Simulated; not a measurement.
The system is NbAl3.

```xyz
4
Lattice="-1.9170 1.9170 4.2925 1.9170 -1.9170 4.2925 1.9170 1.9170 -4.2925" Properties=species:S:1:pos:R:3 pbc="T T T"
Nb    0.0000    0.0000    0.0000
Al    1.9170    0.0000    2.1462
Al    0.0000    1.9170    2.1462
Al    0.0000    0.0000    4.2925
```

The cell comes from a database or a generator and needn't be the stable form of this composition.

```yaml
Program: an electronic-structure code
Task: single point
Functional: PBE
Potentials_or_basis: all-electron LAPW, scalar-relativistic
Cutoff: 207 eV (chosen from the basis error)
Basis_error_allowed: 0.001 eV/atom
k_mesh: 10 × 10 × 10
Occupations: fermi-dirac, width 0.05 eV
Spin: no spin polarisation
```

On this cell: pressure 1.9 GPa; largest force under 0.003 eV/Å; band gap on the k mesh none (metal or under the smearing width).

The same run follows on a disturbed copy (atoms moved at random, drawn with an rms of 0.05 Å):

```
Nb Al
1.0
    -1.91698    1.91698    4.29245
     1.91698   -1.91698    4.29245
     1.91698    1.91698   -4.29245
Nb Al
1 3
Direct
  0.01252 0.99349 0.00162
  0.26676 0.77860 0.54049
  0.74767 0.25350 0.50668
  0.52260 0.50509 0.01989
```

**Question.** What does the disturbed cell give?

**Answer.** The energy (extrapolated to zero smearing) moves by +17.6 meV/atom; pressure 2.4 GPa; largest force 0.804 eV/Å; band gap on the k mesh none (metal or under the smearing width).

Forces in eV/Å, atoms in the order of the input:
```
Nb   0.716  0.176 -0.246
Al  -0.755 -0.273  0.027
Al   0.215  0.406  0.327
Al  -0.176 -0.309 -0.108
```

Stress tensor (GPa, compression positive):
```
 2.52  0.35  0.24
 0.35  2.14 -0.18
 0.24 -0.18  2.53
```

The runs don't all hold the same shells in valence.

Of two timed runs behind this (PBE single point; inputs of 4 atoms), the shorter took 27 s of wall time and the longer 4.3 min, on 2 threads of Arm Neoverse V1. Launch command: `dft run input.yaml --threads 2 --pin off --max-ram 6144MiB --backend cpu --events-out ev --progress --plain --runs-dir out`. The hosts were shared, and the program was a development build.
